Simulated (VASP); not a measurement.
The system is Te2Pd (Merenskyite).

```
Te Pd
1.0
     4.03650    0.00000    0.00000
    -2.01825    3.49571    0.00000
     0.00000    0.00000    5.12620
Te Pd
2 1
Direct
  0.66667 0.33333 0.75000
  0.33333 0.66667 0.25000
  0.00000 0.00000 0.00000
```

| Quantity | Value |
| --- | --- |
| Program | VASP 6.6.1 |
| Task | relaxation of cell and atoms |
| Functional | LDA |
| Potentials or basis | VASP PAW LDA potentials, release 64 (Te, Pd) |
| Cutoff | 600 eV |
| k mesh | 8 × 8 × 5 |
| Occupations | fermi-dirac, width 0.05 eV |
| Spin | no spin polarisation |

At the start: pressure 0.4 GPa; volume 24.11 Å³/atom.

Question: Where does the relaxation end?

Answer: Over 14 steps the energy falls by 17.3 meV/atom and the volume is 23.41 Å³/atom (-2.9 %); space group P-3m1 (No. 164, to 0.05 Å).

The path:
```csv
step,energy change (eV),largest force (eV/Å),pressure (GPa),volume (Å³)
1,0.0000,0.5910,0.44,72.33
2,-0.0210,0.2458,-1.64,73.03
3,-0.0218,0.1642,-2.12,73.20
4,-0.0359,0.1205,-1.61,72.38
5,-0.0514,0.0113,-0.20,70.44
6,-0.0515,0.0195,-0.11,70.33
7,-0.0516,0.0044,-0.02,70.28
8,-0.0517,0.0171,0.11,70.21
9,-0.0518,0.0129,0.01,70.28
10,-0.0518,0.0108,-0.05,70.31
11,-0.0518,0.0109,-0.04,70.30
12,-0.0519,0.0111,-0.01,70.27
13,-0.0519,0.0112,0.04,70.22
14,-0.0519,0.0046,0.00,70.23
```

Final structure:
```
Te Pd
1.0
     4.01075    0.00000    0.00000
    -2.00538    3.47341    0.00000
     0.00000    0.00000    5.04124
Te Pd
2 1
Direct
  0.66667 0.33333 0.73284
  0.33333 0.66667 0.26716
  0.00000 0.00000 0.00000
```

Time and hardware: the LDA cell relaxation behind this (3 atoms in its input) took 3.7 min of wall time on one MPI rank of AMD EPYC 9R14 (Zen 4). The command was `mpirun -np 1 vasp_std > vasp.out`. The host was shared with other jobs.
